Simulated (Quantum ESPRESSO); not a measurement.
An input for Quantum ESPRESSO 7.5 (Ta2C):

pw.in

```
&CONTROL
  calculation = 'scf'
  prefix = 'pwscf'
  outdir = './tmp'
  pseudo_dir = './pseudo'
  tprnfor = .true.
  tstress = .true.
  disk_io = 'nowf'
/
&SYSTEM
  ibrav = 0
  nat = 3
  ntyp = 2
  ecutwfc = 36
  ecutrho = 216
  nbnd = 44
  occupations = 'smearing'
  smearing = 'fd'
  degauss = 0.00367493
  noncolin = .true.
  lspinorb = .true.
/
&ELECTRONS
  conv_thr = 6d-10
  electron_maxstep = 120
  mixing_beta = 0.5
/
ATOMIC_SPECIES
Ta   180.9479 Ta.GGA_PBE-JTH.UPF
C     12.0110 C.GGA_PBE-JTH.UPF
CELL_PARAMETERS angstrom
   3.1059000000    0.0000000000    0.0000000000
  -1.5529500000    2.6897883016    0.0000000000
   0.0000000000    0.0000000000    4.9464000000
ATOMIC_POSITIONS crystal
Ta     0.6666666667    0.3333333333    0.7479900000
Ta     0.3333333333    0.6666666667    0.2520100000
C      0.0000000000    0.0000000000    0.0000000000
K_POINTS automatic
4 4 2 0 0 0
```

Potentials or basis: JTH 2.0 PBE.

The run is started by

```sh
$ OMP_NUM_THREADS=2 pw.x -in pw.in > pw.out
```

Task: How does this run end?

Result: The run stopped without a result. It printed:

pw.out:

```text
This program is part of the open-source Quantum ESPRESSO suite
     for quantum simulation of materials; please cite
         "P. Giannozzi et al., J. Phys.:Condens. Matter 21 395502 (2009);
         "P. Giannozzi et al., J. Phys.:Condens. Matter 29 465901 (2017);
         "P. Giannozzi et al., J. Chem. Phys. 152 154105 (2020);
     in publications or presentations arising from this work. More details at

     file Ta.GGA_PBE-JTH.UPF: wavefunction(s)  5S 6S 5P 6P 5D 0D renormalized
     file C.GGA_PBE-JTH.UPF: wavefunction(s)  0S 2P 0P renormalized

 %%%%%%%%%%%%%%%%%%%%%%%%%%%%%%%%%%%%%%%%%%%%%%%%%%%%%%%%%%%%%%%%%%%%%%%%%%%%%%
     Error in routine setup (1):
     Spin-orbit calculations require at least one spin-orbit pseudo
 %%%%%%%%%%%%%%%%%%%%%%%%%%%%%%%%%%%%%%%%%%%%%%%%%%%%%%%%%%%%%%%%%%%%%%%%%%%%%%

     stopping ...
```

Cost: the PBE single point with spin-orbit coupling behind this (3 atoms in its input) lasted 0.15 s of wall time on 2 threads of Arm Neoverse V2. The host was shared with other jobs, which can slow a run.
